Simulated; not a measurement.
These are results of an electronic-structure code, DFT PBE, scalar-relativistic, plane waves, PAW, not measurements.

Structure of K$_{2}$Se:

```
K Se
1.0
     0.00000    3.87248    3.87248
     3.87248    0.00000    3.87248
     3.87248    3.87248    0.00000
K Se
2 1
Direct
  0.25000 0.25000 0.25000
  0.75000 0.75000 0.75000
  0.00000 0.00000 0.00000
```

Cutoff 420 eV; k points 6×6×6 on the computed 3-atom cell (Γ-centred); Gaussian smearing, width 0.02 eV; no spin polarisation.

Levels along Γ–X–U | K–Γ–L–W–X, in eV from a zero inside the gap, sorted by energy at each point. Points in fractions of the primitive reciprocal vectors: Γ (0.000 0.000 0.000), X (0.500 0.000 0.500), U (0.625 0.250 0.625), K (0.375 0.375 0.750), L (0.500 0.500 0.500), W (0.500 0.250 0.750).
```tsv
point	k (1/Å, with 2π)	band 15	band 16	band 17	band 18	band 19	band 20
Γ	0.000	-1.16	-1.16	-1.16	1.05	4.27	4.27
-	0.406	-1.59	-1.10	-1.10	2.36	3.71	4.69
X	0.811	-1.78	-1.05	-1.05	2.32	3.86	5.32
-	0.955	-1.73	-1.11	-1.05	2.38	3.93	5.21
U	1.098	-1.59	-1.27	-1.05	2.57	4.04	4.98
K	1.098	-1.59	-1.27	-1.05	2.57	4.04	4.98
-	1.528	-1.54	-1.17	-1.10	2.48	4.08	4.27
Γ	1.959	-1.16	-1.16	-1.16	1.05	4.27	4.27
-	2.310	-1.51	-1.12	-1.12	2.10	4.31	4.31
L	2.661	-1.69	-1.07	-1.07	3.36	3.60	4.45
-	2.948	-1.57	-1.26	-1.06	2.95	3.91	4.62
W	3.235	-1.43	-1.43	-1.07	2.56	4.42	4.42
-	3.438	-1.68	-1.16	-1.06	2.43	4.01	4.98
X	3.640	-1.78	-1.05	-1.05	2.32	3.86	5.32
```

Cost: the PBE single point behind this (3 atoms in its input) took 17 s of wall time on one thread (processor not recorded). The program was a development build.
